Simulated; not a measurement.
Crystal: CuO.

```
Cu O
1.0
     1.99097   -2.15355    0.00000
     1.99097    2.15355    0.00000
     0.00000    0.00000    5.15593
Cu O
2 2
Direct
  0.50000 0.00000 0.00000
  0.00000 0.50000 0.50000
  0.50000 0.50000 0.25000
  0.50000 0.50000 0.75000
```

Measurements of this composition are mostly on another form, of space group No. 15.

* Program: an electronic-structure code
* Task: relaxation of cell and atoms
* Functional: HSE06
* Potentials or basis: built-in PAW
* Cutoff: 420 eV (not typed: the program's choice for these potentials)
* k mesh: 6 × 6 × 4
* Occupations: fermi-dirac, width 0.05 eV
* Spin: no spin polarisation

At the start: volume 11.05 Å³/atom.

Task: How do energy, volume and symmetry change on relaxing?

Result: It ends after 10 steps and the volume is 10.87 Å³/atom (-1.7 %); space group Cccm (No. 66, to 0.05 Å).

The path:
| step | energy change (eV) | largest force (eV/Å) | volume (Å³) |
| --- | --- | --- | --- |
| 1 | 0.0000 | 0.0000 | 44.21 |
| 2 | -0.0079 | 0.0000 | 43.82 |
| 3 | -0.0121 | 0.0000 | 43.40 |
| 4 | -0.0124 | 0.0000 | 43.47 |
| 5 | -0.0125 | 0.0000 | 43.47 |
| 6 | -0.0102 | 0.0000 | 43.47 |
| 7 | -0.0104 | 0.0000 | 43.47 |
| 8 | -0.0106 | 0.0000 | 43.47 |
| 9 | -0.0106 | 0.0000 | 43.48 |
| 10 | -0.0107 | 0.0000 | 43.48 |

Final structure:
```xyz
4
Lattice="2.0488 -2.0748 0.0000 2.0488 2.0748 0.0000 0.0000 0.0000 5.1144" Properties=species:S:1:pos:R:3 pbc="T T T"
Cu    1.0244   -1.0374    0.0000
Cu    1.0244    1.0374    2.5572
O     2.0488    0.0000    1.2786
O     2.0488    0.0000    3.8358
```

Caveat: the plane-wave basis is chosen anew once the cell has moved, so the energies of steps on either side of that aren't comparable; the pressure holds a Pulay correction of +0.6 GPa for the finite cutoff; the run has no spin polarisation; the PAW data sets come from PBE, with cores solved anew for the run's functional, which leaves a small shift of forces and pressure.

Time and hardware: the HSE06 cell relaxation behind this (4 atoms in its input) took 3.9 min on one NVIDIA H100 GPU, with 2 threads of AMD EPYC 7R13 (Zen 3). The host was shared with other jobs. The program was a development build.
